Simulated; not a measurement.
Theory: DFT, PBE, PAW with the program's default frozen-core files, scalar-relativistic.

Fixed geometries (conventional cell, sites, source; prototypes and MP cells may be hypothetical) and settings:

CrCuO2: R-3m, a = 2.97 Å, b = 2.97 Å, c = 17.10 Å, α = 90.00°, β = 90.00°, γ = 120.00°; Cr 3b (0.667 0.333 0.833), Cu 3a (0.000 0.000 0.000), O 6c (0.333 0.667 0.775); COD 8104066, reported; 13×13×13 k mesh, smearing 0.05 eV, cell moment 3.0 μB from parallel starts
CrSe: F-43m, a = 5.81 Å, b = 5.81 Å, c = 5.81 Å, α = 90.00°, β = 90.00°, γ = 90.00°; Cr 4a (0.000 0.000 0.000), Se 4d (0.250 0.250 0.750); zincblende type, relaxed by us; 10×10×10 k mesh, smearing 0.08 eV, cell moment 4.0 μB from parallel starts
CrAs: F-43m, a = 5.64 Å, b = 5.64 Å, c = 5.64 Å, α = 90.00°, β = 90.00°, γ = 90.00°; Cr 4a (0.000 0.000 0.000), As 4d (0.250 0.250 0.750); zincblende type, relaxed by us; 10×10×10 k mesh, smearing 0.05 eV, cell moment 3.0 μB from parallel starts
KCrSe2: R-3m, a = 3.80 Å, b = 3.80 Å, c = 22.18 Å, α = 90.00°, β = 90.00°, γ = 120.00°; K 3a (0.000 0.000 0.000), Cr 3b (0.667 0.333 0.833), Se 6c (0.000 0.000 0.773); COD 4004049, reported; 13×13×13 k mesh, smearing 0.03 eV, cell moment 3.0 μB from parallel starts
KCrO2: R-3m, a = 3.04 Å, b = 3.04 Å, c = 17.89 Å, α = 90.00°, β = 90.00°, γ = 120.00°; K 3a (0.000 0.000 0.000), Cr 3b (0.667 0.333 0.833), O 6c (0.333 0.667 0.891); COD 1534559, reported; 14×14×14 k mesh, smearing 0.05 eV, cell moment 3.0 μB from parallel starts
KCrS2: R-3m, a = 3.62 Å, b = 3.62 Å, c = 21.16 Å, α = 90.00°, β = 90.00°, γ = 120.00°; K 3b (0.333 0.667 0.167), Cr 3a (0.000 0.000 0.000), S 6c (0.000 0.000 0.276); COD 1538538, reported, may be off; 13×13×13 k mesh, smearing 0.05 eV, cell moment 3.0 μB from parallel starts

Semilocal functionals give too small gaps and can close them; gaps under 0.4 eV may also close off the mesh.

The table gives the Bader charge on Cr.

| compound | charge | gap |
| --- | --- | --- |
| CrCuO2 (R-3m) | +1.74 e | 1.09 eV |
| CrSe (F-43m) | +0.99 e | none |
| CrAs (F-43m) | +0.88 e | none |
| KCrSe2 (R-3m) | ? | 0.97 eV |
| KCrO2 (R-3m) | +1.70 e | 1.21 eV |
| KCrS2 (R-3m) | ? | 1.10 eV |

Fill in "charge" for the row "KCrSe2 (R-3m)".

+1.16 e.

What belongs in the row "KCrS2 (R-3m)", column "charge"?

+1.30 e.

Time and hardware: 6 timed runs behind this (inputs of 2 to 4 atoms) took 32 s to 2.4 min of wall time each (median 74 s), on one thread of Arm Neoverse V1 (where recorded). Some hosts were shared with other jobs. The program was a development build.
